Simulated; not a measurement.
NiH: all-electron results

```yaml
crystal:
  lattice:
    - [0.00000, 1.83867, 1.83867]
    - [1.83867, 0.00000, 1.83867]
    - [1.83867, 1.83867, 0.00000]
  atoms:
    - { symbol: Ni, position: [0.00000, 0.00000, 0.00000] }
    - { symbol: H, position: [0.50000, 0.50000, 0.50000] }
```

Atoms are numbered in the order listed.

The cell is the one relaxed in the Materials Project (mp-24719), not relaxed further here; entries there can be hypothetical.

Spin polarisation is left out, and whether a magnetic state lies lower isn't shown here.

Methods: DFT, LDA, all-electron LAPW, scalar-relativistic; DFT, LDA, PAW with the program's default frozen-core files, scalar-relativistic.

For LAPW: a Γ-centred 15×15×15 k mesh, Fermi–Dirac smearing of 0.05 eV, basis error target 0.5 meV/atom, no spin polarisation. PAW takes a cutoff of 420 eV at this cell (files made with PBE, cores remade for this functional). The runs share mesh, smearing and spin set-up. Values come from LAPW unless marked.

```yaml
Löwdin_charges_with_0.20_e_of_the_cell_spilling_out_of_the_atomic_basis_so_their_sizes_and_signs_hang_on_that_basis: Ni1 0.41, H2 -0.21 e
Pressure_at_this_cell: -7.76 GPa
Volume_per_atom: 41.9 bohr³
```

Bader charges (from the PAW run): what does the calculation give?

Ni1 +0.16, H2 -0.16 e.

Give the computed value. Band gap.

none: with an odd electron count and no spin polarisation the bands can't all be full, a metal in this set-up (spin order or a larger cell could open a gap).

Density of states at the Fermi level (0.2 eV bin): what does the calculation give?

0.74 states/eV per cell.

Timing: two timed runs behind this (inputs of 2 atoms) took 23 s of wall time each, on one thread (processor not recorded). The program was a development build.
